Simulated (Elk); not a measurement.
# Sb and the effect of the volume of the cell

It takes space group Im-3m (No. 229, cubic). The conventional cell has a = 3.743 Å, b = 3.743 Å, c = 3.743 Å, α = 90.00°, β = 90.00°, γ = 90.00°. Around Sb (site symmetry m-3m) lie 8 Sb at 3.24 Å.

This isn't the form of Sb at room conditions, which is rhombohedral.

Kept alike: task band structure; functional PBEsol; k mesh 10 × 10 × 10; occupations fermi-dirac, width 0.05 eV; no spin polarisation. Program: Elk, all-electron APW+lo. The mesh is that of the run's cell of 1 atom. No spin-orbit coupling.

```csv
"volume of cell, f (times the cell shown)",free energy over the lowest row (meV/atom)
0.85,164.04
0.9,65.46
0.95,14.58
1,0.00
1.05,12.54
1.1,47.47
```

The cell shown is the unstrained one; x, y and z are its Cartesian axes; atoms keep their fractions. For a metal such a mesh leaves the last digits unconverged.

The free energy is lowest at 1, and 164.04 meV an atom higher at 0.85.

Cost: 6 timed runs behind this (PBEsol band structure) took 9.5 to 11 s of wall time each (median 9.9 s), on 2 threads of AMD EPYC 7R43 (Zen 3). Launch command: `OMP_NUM_THREADS=2 elk`. The hosts were shared with other jobs.
